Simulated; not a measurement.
## Structures of SnS: which is lowest?

Plane-wave DFT with scalar-relativistic PAW potentials, cutoff 420 eV, Γ-centred meshes chosen by cell and gap, Gaussian smearing with energies taken to zero width. Every cell was relaxed (cell and atoms) in a run of its own, within the symmetry of its start. Functional: LDA.

Relaxed structures (starts from databases or built by putting these elements on another compound's sites):
A. Pnma, 8 atoms in the computed cell, a = 10.973 Å, b = 3.953 Å, c = 4.187 Å; sites (symmetry × multiplicity) Sn .m. × 4, S .m. × 4; start: database
B. Fm-3m, 2 atoms in the computed cell, a = 5.690 Å; sites (symmetry × multiplicity) Sn m-3m × 4, S m-3m × 4; start: database
C. Cmcm, 4 atoms in the computed cell, a = 4.004 Å, b = 11.170 Å, c = 4.002 Å; sites (symmetry × multiplicity) Sn m2m × 4, S m2m × 4; start: database

Question: Rank them by energy. Could pressure change the order?

Answer:
| structure | group | E − E(lowest) (meV/atom) | V (Å³/atom) | gap on mesh (eV) |
| --- | --- | --- | --- | --- |
| A | Pnma | 0.0 | 22.70 | 0.66 |
| C | Cmcm | 9.7 | 22.38 | 0.00 |
| B | Fm-3m | 37 | 23.02 | 0.72 |

A is lowest, 10 meV/atom under C. The two lowest differ in volume by under 3 %, too little for a first-order estimate of what pressure does to that pair (other pairs aren't weighed here); with rigid cells even 3 % in favour of the higher one would need about 2 GPa. Other structures may lie lower than all of these, and vibrations aren't counted.

The smearing is narrow for a metal on this mesh.

Timing: 3 timed runs behind this (LDA cell relaxation; inputs of 2 to 8 atoms) needed 13 to 25 s of wall time each, on 1 to 4 threads of Intel Xeon 6975P-C (Granite Rapids) or Intel Xeon at 2.5 GHz (Skylake/Cascade Lake). Launch command of the longest: `dft run input.yaml --threads 1 --pin off --max-ram 2560MiB --backend cpu --events-out ev --progress --plain --runs-dir out`. The hosts were shared, and the program was a development build.
